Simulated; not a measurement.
Crystal: YHSe.

```
Y Se H
1.0
     3.84093    0.00000    0.00000
    -1.92047    3.32634    0.00000
     0.00000    0.00000    3.91555
Y Se H
1 1 1
Direct
  0.00000 0.00000 0.00000
  0.66667 0.33333 0.50000
  0.33333 0.66667 0.00000
```

The cell comes from a database or a generator and needn't be the stable form of this composition.

Program: an electronic-structure code. Alike in all runs: task band structure; potentials or basis built-in PAW; no spin polarisation; cell as given; k mesh 5 × 5 × 4; smearing fermi-dirac 0.05 eV.

Q: Order these runs on this cell by their band gap on the k mesh, lowest first.
A. level r2SCAN; cutoff (eV) 500; points for each segment of the path 14
B. level r2SCAN0; cutoff (eV) 500; points for each segment of the path 4
C. level PBE0; cutoff (eV) 420; points for each segment of the path 4
D. level LDA; cutoff (eV) 420; points for each segment of the path 14
E. level HSE06; cutoff (eV) 420; points for each segment of the path 4

A: D (1.36 eV), A (2.05 eV), E (2.30 eV), C (2.94 eV), B (3.29 eV).

Timing: 5 timed runs behind this (inputs of 3 atoms) needed 5.8 s to 3.5 min of wall time each (median 2.8 min), on 2 threads of Arm Neoverse V1. Among them: LDA band structure, 5.8 s; r2SCAN0 band structure, 3.5 min. This isn't a like-for-like benchmark. The hosts were shared, so the times are rough. The program was a development build.
